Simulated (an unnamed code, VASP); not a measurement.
# B27P26 (V_P) in two plane-wave programs

Aim: how closely do two programs agree when they are given the same cell, functional and k mesh? Of the first pair: The cell is taken from a series of runs on this material, whose earlier steps may have relaxed, scaled, displaced or heated it; both programs get it as it stands.

Method: plane waves, with VASP 6.6.1 beside it; r2SCAN, in the unnamed code.

**1. Starting point**

The cell holds 53 atoms: 27 B and 26 P. Its edges and angles: a = 9.912 Å, b = 9.912 Å, c = 9.912 Å, α = 60.0°, β = 60.0°, γ = 60.0°. It derives from BP (BP (F-43m)). Nearest the centre at fractional (0.250, 0.583, 0.583): B15 at 2.23 Å, B17 at 2.23 Å, B9 at 2.24 Å, B18 at 2.30 Å, P37 at 3.27 Å, P30 at 3.27 Å, P39 at 3.28 Å, P29 at 3.28 Å. The cell carries charge −1.

As a file:

```cif
data_structure
_symmetry_space_group_name_H-M 'P 1'
_symmetry_Int_Tables_number 1
_cell_length_a 9.9118
_cell_length_b 9.9118
_cell_length_c 9.9118
_cell_angle_alpha 60.000
_cell_angle_beta 60.000
_cell_angle_gamma 60.000
_cell_volume 688.56
loop_
_atom_site_label
_atom_site_type_symbol
_atom_site_fract_x
_atom_site_fract_y
_atom_site_fract_z
_atom_site_occupancy
B1 B 0.99953 0.00064 0.00005 1
B2 B 0.00018 0.99933 0.33392 1
B3 B 0.00004 0.99923 0.66711 1
B4 B 0.00019 0.33456 0.99870 1
B5 B 0.99950 0.33388 0.33330 1
B6 B 0.00016 0.33452 0.66664 1
B7 B 0.00005 0.66767 0.99868 1
B8 B 0.00013 0.66722 0.33387 1
B9 B 0.97346 0.67582 0.67525 1
B10 B 0.33203 0.00138 0.00083 1
B11 B 0.33334 0.99921 0.33381 1
B12 B 0.33209 0.00151 0.66593 1
B13 B 0.33333 0.33441 0.99870 1
B14 B 0.33288 0.33448 0.33385 1
B15 B 0.34145 0.30782 0.67521 1
B16 B 0.33219 0.66650 0.00090 1
B17 B 0.34145 0.67579 0.30724 1
B18 B 0.34417 0.67858 0.67803 1
B19 B 0.66620 0.00055 0.99999 1
B20 B 0.66630 0.00063 0.33330 1
B21 B 0.66708 0.00142 0.66584 1
B22 B 0.66625 0.33392 0.00004 1
B23 B 0.66500 0.33454 0.33390 1
B24 B 0.66489 0.33439 0.66709 1
B25 B 0.66707 0.66642 0.00081 1
B26 B 0.66487 0.66768 0.33383 1
B27 B 0.66713 0.66649 0.66588 1
P28 P 0.24974 0.25028 0.24981 1
P29 P 0.25000 0.25257 0.58370 1
P30 P 0.25029 0.25251 0.91329 1
P31 P 0.24998 0.58435 0.25188 1
P32 P 0.25059 0.58497 0.91421 1
P33 P 0.25028 0.91387 0.25186 1
P34 P 0.25059 0.91474 0.58435 1
P35 P 0.24958 0.91721 0.91672 1
P36 P 0.58282 0.25069 0.25013 1
P37 P 0.57947 0.25253 0.58402 1
P38 P 0.58275 0.25066 0.91653 1
P39 P 0.57954 0.58466 0.25187 1
P40 P 0.58037 0.58493 0.58437 1
P41 P 0.58290 0.58398 0.91663 1
P42 P 0.58275 0.91713 0.25006 1
P43 P 0.58288 0.91728 0.58338 1
P44 P 0.58286 0.91719 0.91666 1
P45 P 0.91610 0.25044 0.24985 1
P46 P 0.91601 0.25034 0.58351 1
P47 P 0.91633 0.25076 0.91659 1
P48 P 0.91594 0.58411 0.24973 1
P49 P 0.91821 0.58435 0.58374 1
P50 P 0.91816 0.58464 0.91330 1
P51 P 0.91640 0.91715 0.25013 1
P52 P 0.91819 0.91381 0.58404 1
P53 P 0.91630 0.91708 0.91656 1
```

**2. The unnamed code: single point, r2SCAN, pair 1**

The unnamed code runs on its PAW soft_1 files.

With cell and atoms fixed, the geometry can't cause a difference; cores, projectors, grids and the points listed under the comparison can.

Contents of input.yaml:

```yaml
crystal:
  checkpoint: "../qm1.relax.run"
  host: checkpoint
total_charge: -1
basis:
  ecutwfc: 500
  xc_grid: 2
hamiltonian:
  xc: r2scan
  pseudopotentials: { kind: paw, paw: { folder: soft_1 } }
kpoints:
  mp_grid: { grid: [2, 2, 2], shift: [0.5, 0.5, 0.5] }
scf:
  occupations: { method: fixed }
  max_iter: 80
output:
  forces: true
  eigenvalues: true
  charged_corrections:
    epsilon: 9.31
    static_epsilon: 9.42
    defect_position: [0.25, 0.583333, 0.583333]
  eigenstates: { localisation: true }
  populations: true
  band_densities: [{ bands: [v1, v1] }, { bands: [c1, c1] }]
  write_density: true
  write_potential: true
  volumetric_format: npy
checkpoint:
  read: "../qm1.relax.run"
  write: "../qm1.point.run"
  compress: false
  write_wavefunctions: false
  write_every: 100000
```

Launch:

```
> dft run input.yaml --threads 4 --pin off --max-ram 7536MiB --backend cpu --events-out ev --progress --plain --runs-dir out
```

Numbers of over 12 decimals in the logs are rounded to 6 here.

What it wrote:

```text
crystal.checkpoint: the structure is that of <dir>, a `relax` run, at its step 6: its result, under r2scan at a charge of -1 e; 53 atoms read, 0 with a starting moment; crystal.structure_sha256 for this input is
Engine: dft, aarch64-unknown-linux-gnu
Pseudopotentials: kind: paw
Pseudopotential: B, paw, valence charge 3, recommended cutoff 500 eV (meta_gga), soft_1/B.paw
Pseudopotential: P, paw, valence charge 5, recommended cutoff 500 eV (meta_gga), soft_1/P.paw
Functional definition: r2SCAN
  parameter k0 = 0.174
  parameter k1 = 0.065
  parameter a1 = 4.9479
  exchange = r2scan_x(k0 = k0, k1 = k1, a1 = a1)
  correlation = r2scan_c
Crystal: 53 atoms, lattice volume = 688.559 Å³
Basis set: ecut = 500 eV, 17477 PW (Γ), exchange–correlation on 150×150×150 points (8 copies of the dense FFT grid, shifted against one another)
Bands: 159, of which v1, the nominal top of the filled ones, is band 106 counted from 1 (105 counted from 0)
Symmetry: 1 space group operations
Space group: P1 (ITA 1), of the structure as read, at distance tolerance 8.8e-5 Å
k-points: 4 of 8 (time reversal used)
Non-local potential: B, projectors of the file, l = 0: 2, l = 1: 2, l = 2: 1
Non-local potential: P, projectors of the file, l = 0: 2, l = 1: 2, l = 2: 1
PAW form: soft (Blöchl's): semilocal exchange-correlation on the pseudo side does not see the compensation charge
PAW frozen core: B, regenerated for the run's functional (the file was generated under x = pbe(κ = 0.804, μ = 0.219515), c = pbe(β = 0.066725))
PAW frozen core: P, regenerated for the run's functional (the file was generated under x = pbe(κ = 0.804, μ = 0.219515), c = pbe(β = 0.066725))
PAW one-centre angular grid: B, 302 points (default); XC on 223 of its mesh's 2233 points in the sphere
PAW one-centre angular grid: P, 302 points (default); XC on 160 Gauss nodes
Initial density: read from a saved state, or passed on in memory by an earlier SCF of this step, an earlier step, the calling program or the single point that the run made first
Stability of the state it starts from, as read at its close in the unpolarized treatment: not read negative (Ritz values of 1 − χ₀K, real part plus size of imaginary part, from 0.95 to 1.3, by its mixing steps under no symmetry)
Initial wavefunctions: those read from a saved state, or passed on in memory by an earlier step or the calling program
Functional: x = r2scan, c = r2scan; τ floored in thin density (d = 2e-4 eV/Å³)
SCF iter   1: F=—  HF=-23974.210952 eV  |F-HF|=—  |Δ(HF+E_count)|=         —  Δρ=5.04e-7  dr2=2.81e-9  dr2_τ=3.98e-11  ethr=4.19e-12  ⟨swp⟩=3.0  Hψ=1489  notcnv=0
preconditioner: auto → Resta (q_TF=auto, 2.242 Å⁻¹)  ε∞=4.6  [insulator: Δε(μ)=0.283 eV  Ē_g=10.788 eV  n_scr=136 (ndim 8)  ℏωp=20.6 eV  f_vac=0.000  ε∞_Penn≈4.6]
SCF iter   2: F=-23974.210952 eV  HF=-23974.210952 eV  |F-HF|=1.06e-9  |Δ(HF+E_count)|=   1.30e-9  Δρ=3.47e-7  dr2=1.35e-9  dr2_τ=7.33e-12  ethr=1.33e-12  ⟨swp⟩=9.0  Hψ=2881  notcnv=0
SCF 1 converged in 2 iterations: F = -23974.210952 eV  dr2 = 1.35e-9
  greatest PAW one-centre occupation: 0.761 electrons in one spin orbital (limit 2), on the P atom at site 16 (counted from 0), in its partial waves of l = 0
SCF converged after 2 iterations
Free energy (F): -23974.210952 eV
Harris-Foulkes:  -23974.210952 eV  (|F-HF|=1.06e-9)
Internal energy: -23974.210952 eV  (E = F + TS)
E sigma→0 (E₀):  -23974.210952 eV
Fermi energy:    9.170198 eV
--- Per-component energies (eV) ---
  E_band       = 261.815981
  E_kinetic    = 3083.012446
  E_local      = -2036.771061  (includes V_loc(G=0)·N_el)
  E_nonlocal   = 1014.457154
  E_hartree    = 582.707067
  E_xc         = -2637.750479
  E_vxc        = -2829.358985  (∫ρ·V_xc dr)
  E_paw        = -16861.055382  (= ΣΔE_a)
  E_vpaw       = -264.175005  (= ΣTr[D̂ρ^β])
  E_aug_tail   = 0.000005  (compensation charges beyond the density's cutoff)
  E_vtau       = 129.237178  (kinetic-family band-sum trace: ∫τ·v_τ [+ j·A + Jᵃ·Aᵃ] dr)
  E_ewald      = -7115.950865
  E_core_change = -2.859838  (= ΣΔE_core)
  E_smearing   = -0.000000  (= −TS)
  E_closure    = 0.000000  (closes the sum)
  E_deformation_potential = -14.514535  (in the stress; not in F)
  Σ components = -23974.210952   (vs F -23974.210952, Δ=0.00e0)
--- Forces (eV/Å), atoms counted from 1 ---
  atom   1  B      0.00733083     0.00192289     0.00037590
  atom   2  P      0.00334492     0.00184928     0.01282993
  atom   3  B     -0.00001389     0.00308253     0.00078840
  atom   4  P      0.00315333    -0.00017417    -0.00495947
  atom   5  B     -0.00123517    -0.00418270    -0.00059301
  atom   6  P     -0.01060306    -0.01327963     0.00031678
  atom   7  B      0.00402940     0.00489561    -0.00245957
  atom   8  P      0.00264809     0.00830832    -0.00327713
  atom   9  B     -0.00073580     0.00198503     0.00170452
[...]
atom  43  P      0.00991118     0.01155815     0.00890679
  atom  44  B      0.00286290     0.00011143    -0.00081348
  atom  45  P     -0.00349309    -0.00422458    -0.00438374
  atom  46  B     -0.00447479    -0.00163931    -0.00196285
  atom  47  P     -0.01268507    -0.01045792     0.00177060
  atom  48  B     -0.00016013     0.00396059     0.00054302
  atom  49  P     -0.00628534     0.00306566    -0.01177000
  atom  50  B     -0.00514170    -0.00570212     0.00007237
  atom  51  P     -0.00075726    -0.00285205    -0.00390199
  atom  52  B      0.00161954     0.00333813     0.00487932
  atom  53  P     -0.00014621     0.00064202     0.00833436
  max |Σ_I F_I| component: 2.95e-3 eV/Å
--- Charged-cell corrections in eV (Makov–Payne, q = -1.000 e, ε = 9.310 of the electrons, 9.420 with the ions) ---
  F (periodic)     = -23974.210952  (uncorrected; the corrections below are reported, never added to it)
  E_corr1          = +0.252948  (monopole, q²α_M/2εL)
  F Makov-Payne    = n/a  (the rows are of the electrons' constant alone; dft place-levels tells what screens the charge)
  no potential alignment in this run, which stands beside a crystal: run the host's input off dft write-host-input, and read the two finished runs by dft place-levels (neither reads a slab, a wire or a sheet, whose cell leaves a vacuum)
--- Band table (eV) ---
  k-point 0: bands = [... 102 lower, 7.1900, 7.2010, 7.2013, 9.1702, 9.4900, 9.4903, 9.7569, 9.7573, ... 49 higher]
  k-point 1: bands = [... 102 lower, 6.7069, 6.9406, 7.8224, 8.7669, 9.4535, 9.6066, 9.6405, 10.3655, ... 49 higher]
  k-point 2: bands = [... 102 lower, 6.7070, 6.9407, 7.8225, 8.7669, 9.4537, 9.6064, 9.6405, 10.3658, ... 49 higher]
  k-point 3: bands = [... 102 lower, 6.7069, 6.9405, 7.8226, 8.7667, 9.4537, 9.6067, 9.6403, 10.3658, ... 49 higher]
--- Löwdin populations: 53 sites ---
  site symbol       q [e]
     0      B      3.5768
     1      P      4.3963
     2      B      3.5717
     3      P      4.3492
     4      B      3.5697
     5      P      4.3478
     6      B      3.5716
     7      P      4.3492
     8      B      3.5745
     9      B      3.5686
    10      P      4.3422
    11      B      3.5700
    12      P      4.3476
    13      B      3.5687
    14      P      4.3423
    15      B      3.5983
    16      P      4.3987
    17      B      3.5732
    18      P      4.3844
    19      B      3.5699
    20      P      4.3476
    21      B      3.5699
    22      P      4.3827
    23      B      3.5698
[...]
45      B      3.5698
    46      P      4.3474
    47      B      3.5732
    48      P      4.3844
    49      B      3.5699
    50      P      4.3475
    51      B      3.5700
    52      P      4.3827
  spilling = 0.008604 (of n_electrons = 212.000000)
--- Band densities, each state counted as filled ---
  window                                       electrons  max residual (eV)  cut levels
  bands: [v1, v1]                               2.000000             2.4e-9           0
  bands: [c1, c1]                               2.000000             1.9e-5           1
```

It took 28 s on 4 threads of Arm Neoverse V1, shared host; peak memory 2.7 GiB.

**3. VASP: single point, r2SCAN, pair 1**

The same cell, functional and mesh now go to VASP, with its own data sets.

Lines of VASP's logs that name or quote its potential files are left out.

Contents of INCAR:

```
SYSTEM = B27P26
PREC = Accurate
ENCUT = 460
EDIFF = 1E-06
NELM = 120
ISMEAR = 0
SIGMA = 0.01
LREAL = Auto
ALGO = Normal
METAGGA = R2SCAN
LASPH = .TRUE.
NELECT = 212
NBANDS = 144
LORBIT = 11
LWAVE = .FALSE.
LCHARG = .FALSE.
ISIF = 2
ISYM = 0
GGA_COMPAT = .FALSE.
EFERMI = MIDGAP
LMIXTAU = .TRUE.
KPAR = 4
```

Contents of POSCAR:

```
B27P26
1.0
    0.0000000000      7.0086929125      7.0086929125
    7.0086929125      0.0000000000      7.0086929125
    7.0086929125      7.0086929125      0.0000000000
B P
27 26
Direct
    0.9995268195      0.0006440231      0.0000521395
    0.0001781212      0.9993330992      0.3339212477
    0.0000358434      0.9992250927      0.6671057157
    0.0001912855      0.3345571258      0.9987011269
    0.9994977344      0.3338799454      0.3333001969
    0.0001557017      0.3345193814      0.6666382277
    0.0000484557      0.6676708547      0.9986780633
    0.0001291201      0.6672246196      0.3338700412
    0.9734568800      0.6758161377      0.6752509616
    0.3320269535      0.0013835747      0.0008341341
    0.3333351923      0.9992139946      0.3338059466
    0.3320901850      0.0015070905      0.6659309182
    0.3333289868      0.3344131145      0.9987000092
    0.3328809029      0.3344842952      0.3338482927
    0.3414538194      0.3078217957      0.6752144667
    0.3321914829      0.6665037240      0.0008960365
    0.3414535064      0.6757875892      0.3072358013
    0.3441726833      0.6785769753      0.6780288061
    0.6661951643      0.0005527068      0.9999850715
    0.6662994579      0.0006286850      0.3333036061
    0.6670752408      0.0014239314      0.6658369764
    0.6662517859      0.3339167170      0.0000413571
    0.6649992458      0.3345352349      0.3339031894
    0.6648870437      0.3343884269      0.6670932768
    0.6670671454      0.6664156405      0.0008110917
    0.6648744414      0.6676829331      0.3338273780
    0.6671295373      0.6664919793      0.6658782751
    0.2497380011      0.2502821319      0.2498075493
    0.2500009031      0.2525652034      0.5837008303
    0.2502949004      0.2525122351      0.9132892662
    0.2499806400      0.5843513914      0.2518763732
    0.2505888423      0.5849690488      0.9142090816
    0.2502842152      0.9138712068      0.2518584575
    0.2505855241      0.9147400023      0.5843464227
    0.2495831666      0.9172113789      0.9167227054
    0.5828245983      0.2506921525      0.2501340156
    0.5794746833      0.2525298179      0.5840226659
    0.5827469589      0.2506608114      0.9165275883
    0.5795403430      0.5846638522      0.2518701164
    0.5803716603      0.5849328477      0.5843673483
    0.5828964758      0.5839752468      0.9166317298
    0.5827485489      0.9171251685      0.2500599894
    0.5828763985      0.9172753188      0.5833827205
    0.5828572956      0.9171870290      0.9166569918
    0.9161028510      0.2504423705      0.2498544841
    0.9160071925      0.2503407331      0.5835052155
    0.9163336636      0.2507648036      0.9165920563
    0.9159397343      0.5841137303      0.2497328569
    0.9182137709      0.5843540388      0.5837418569
    0.9181563676      0.5846405374      0.9132994288
    0.9164029079      0.9171483197      0.2501267893
    0.9181933218      0.9138091941      0.5840357697
    0.9163030258      0.9170818047      0.9165579779
```

Contents of KPOINTS:

```
Points of the shifted mesh
8
Reciprocal
 0.2500000000  0.2500000000  0.2500000000 1
 0.2500000000  0.2500000000  0.7500000000 1
 0.2500000000  0.7500000000  0.2500000000 1
 0.2500000000  0.7500000000  0.7500000000 1
 0.7500000000  0.2500000000  0.2500000000 1
 0.7500000000  0.2500000000  0.7500000000 1
 0.7500000000  0.7500000000  0.2500000000 1
 0.7500000000  0.7500000000  0.7500000000 1
```

PAW data sets: B and P (PBE family, release 64).

Launch:

```
> mpirun -np 8 vasp_std
```

What it wrote:

```text
[banner, memory and clock lines left out]
running    8 mpi-ranks, on    1 nodes
[...]
|                                                                             |
|           W    W    AA    RRRRR   N    N  II  N    N   GGGG   !!!           |
|           W    W   A  A   R    R  NN   N  II  NN   N  G    G  !!!           |
|           W    W  A    A  R    R  N N  N  II  N N  N  G       !!!           |
|           W WW W  AAAAAA  RRRRR   N  N N  II  N  N N  G  GGG   !            |
|           WW  WW  A    A  R   R   N   NN  II  N   NN  G    G                |
|           W    W  A    A  R    R  N    N  II  N    N   GGGG   !!!           |
|                                                                             |
|     For optimal performance we recommend to set                             |
|       NCORE = 2 up to number-of-cores-per-socket                            |
|     NCORE specifies how many cores store one orbital (NPAR=cpu/NCORE).      |
|     This setting can greatly improve the performance of VASP for DFT.       |
[...]
DAV:   5    -0.489880159610E+03   -0.50858E-01   -0.50730E-01  2888   0.146E+00BRMIX: very serious problems
 the old and the new charge density differ
 old charge density:   211.00000 new  212.00000
BRMIX: very serious problems
 the old and the new charge density differ
 old charge density:   211.00000 new  212.00000
BRMIX: very serious problems
 the old and the new charge density differ
 old charge density:   211.00000 new  212.00000
BRMIX: very serious problems
 the old and the new charge density differ
 old charge density:   211.00000 new  212.00000
    0.362E+01
DAV:   6    -0.463784091464E+03    0.26096E+02   -0.21793E+01  2600   0.981E+00    0.221E+01
DAV:   7    -0.435811033995E+03    0.27973E+02   -0.59153E+00  2816   0.595E+00    0.461E+00
DAV:   8    -0.441000880117E+03   -0.51898E+01   -0.92498E+00  2488   0.742E+00    0.199E+00
DAV:   9    -0.442677624108E+03   -0.16767E+01   -0.11063E+00  2624   0.313E+00    0.123E+00
[...]
DAV:  21    -0.442706914074E+03   -0.18084E-05   -0.18258E-06  1616   0.360E-03    0.116E-03
DAV:  22    -0.442706915612E+03   -0.15381E-05   -0.92979E-07  1528   0.264E-03    0.164E-03
DAV:  23    -0.442706915430E+03    0.18189E-06   -0.27941E-07  1408   0.150E-03
   1 F= -.44270692E+03 E0= -.44270692E+03  d E =-.133788E-88
```

OUTCAR, selected parts (step 3):

```text
  Total      -44.7848187    -44.7953895    -44.7882300     -0.3657715     -0.3793999     -0.3746445
  in kB     -104.2078204   -104.2324171   -104.2157578     -0.8510975     -0.8828088     -0.8717438
  external PRESSURE =    -104.2186651 kB  Pullay stress =       0.0000000 kB

 POSITION                                       TOTAL-FORCE (eV/Angst)
 -----------------------------------------------------------------------------------
      0.00488      7.00574      7.00989         0.007604      0.002727      0.001263
      9.34437      2.34160      7.00527         0.000064      0.005354      0.000893
     11.67880      4.67579      7.00351        -0.002924     -0.005041     -0.000190
      9.34440      7.00093      2.34615         0.004215      0.005164     -0.000387
      4.67606      9.34117      9.34523         0.000581      0.001004      0.000227
      7.01681      4.67335      2.34563        -0.001183     -0.001166      0.004181
     11.67893      6.99977      4.67984        -0.001010     -0.002721     -0.005525
      7.01637      2.34090      4.67728         0.001684      0.008761      0.001572
      9.46921     11.55529     11.55925         0.006817     -0.003986     -0.006072
      0.01554      2.33292      2.33677         0.004258      0.002212      0.007204
      9.34273      4.67579      9.33943        -0.001957     -0.005980     -0.003437
      4.67787      6.99482      2.33808        -0.001174      0.001487      0.004146
      9.34338      9.33578      4.68000        -0.005300     -0.004241     -0.007505
      4.68414      4.67290      4.67736         0.010062      0.005114      0.000886
[...]
-----------------------------------------------------------------------------------
    total drift:                               -0.023845      0.001898      0.010989

  FREE ENERGIE OF THE ION-ELECTRON SYSTEM (eV)
  ---------------------------------------------------
  free  energy   TOTEN  =      -442.7069154299 eV

  energy  without entropy=     -442.7069154299  energy(sigma->0) =     -442.70691543

[... 2 further parts left out ...]
```

The run ends at a pressure of -10.42 GPa, with forces up to 0.024 eV/Å.

**4. Comparison**

Known differences besides the potentials themselves: VASP keeps PBE cores, the unnamed code makes them for the functional; fixed occupations in the unnamed code, narrow Gaussian smearing in VASP; the cutoff is 500 eV in the unnamed code and 460 eV in VASP (PREC = Accurate, projectors in real space). Total energies have different zeros and are not compared.

Compared:

| quantity | unnamed code | VASP | difference |
| --- | --- | --- | --- |
| gap on the k mesh (eV) | 0.283 | 0.282 | +0.001 |

The largest component of a force difference here is 9 meV/Å. A gap on the mesh is an upper bound, since the band edges may lie between its points. The cell carries a charge of -1 e against a uniform background, so its pressure also hangs on how the neutralising background is counted, and in a defect's cell a gap may be the spacing between its levels.

(Continued in part 2 of 2.)

[Lines on the potential files, build, host, timing and source positions are cut from VASP's logs without a mark.]

[Logs are printed without paths, hosts, clocks, repeated set-up lines and the standing remarks that a program may print on its own settings, such as how far it seeks lower states.]

[Hosts, paths, dates, database ids (printed as entryN), source tags and the programs' standing remarks are cut or masked in the printed files.]

[VASP runs that did not converge can be left out without a line of their own.]
